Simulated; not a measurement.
SiC (Moissanite 3C) under changes of volume

One of the cells (10.346 Å³/atom); the others are scaled copies at fixed shape and fractional positions:

```
CELL_PARAMETERS angstrom
0.00000 2.17900 2.17900
2.17900 0.00000 2.17900
2.17900 2.17900 0.00000
ATOMIC_POSITIONS crystal
Si 0.00000 0.00000 0.00000
C 0.75000 0.75000 0.75000
```

- Program: an electronic-structure code
- Functional: BPBE
- Potentials or basis: built-in PAW
- Cutoff: 420 eV (not typed: the program's choice for these potentials)
- k mesh: 10 × 10 × 10
- Occupations: fermi-dirac, width 0.05 eV
- Spin: no spin polarisation

```tsv
volume (Å³/atom)	energy over the lowest point (meV/atom)	pressure (GPa)	gap on the mesh (eV)
9.725	43.83	19.1	1.31
9.932	?	?	?
10.139	9.02	8.2	1.35
10.346	1.58	3.4	1.37
10.553	0.00	-0.9	1.39
10.760	3.73	-4.8	1.40
10.967	12.21	-8.3	1.42
```

**Question.** What does the run at 9.932 Å³/atom give?

**Answer.** Energy over the lowest point 22.87 meV/atom; pressure 13.4 GPa; gap on the mesh 1.33 eV.

Worked out: A Birch-Murnaghan fit of order 3 (a polynomial in V^(-2/3)) to the other rows has its minimum at 10.51 Å³/atom with B0 = V·E''(V) = 212 GPa and B' = 4.0. It gives 22.87 meV/atom at 9.932 Å³/atom, against the run's 22.87, and -dE/dV = 13.4 GPa, against 13.4. A straight line through the other rows of the gap, of slope 0.907 eV per unit of ln V, gives 1.33 eV, against the run's 1.33.

Energies are extrapolated to zero smearing.

Caveats: the PAW data sets come from PBE, with cores solved anew for the run's functional, which leaves a small shift of forces and pressure.

A mesh can miss the band edges.

Run times: 7 timed runs behind this (BPBE single point; inputs of 2 atoms) needed 0.54 to 0.74 s of wall time each (median 0.54 s), on 2 threads of AMD EPYC 7B13 (Zen 3). Launch command: `dft run input.yaml --threads 2 --pin off --max-ram 5120MiB --backend cpu --events-out ev --progress --plain --runs-dir out`. The hosts were shared with other jobs. The program was a development build.
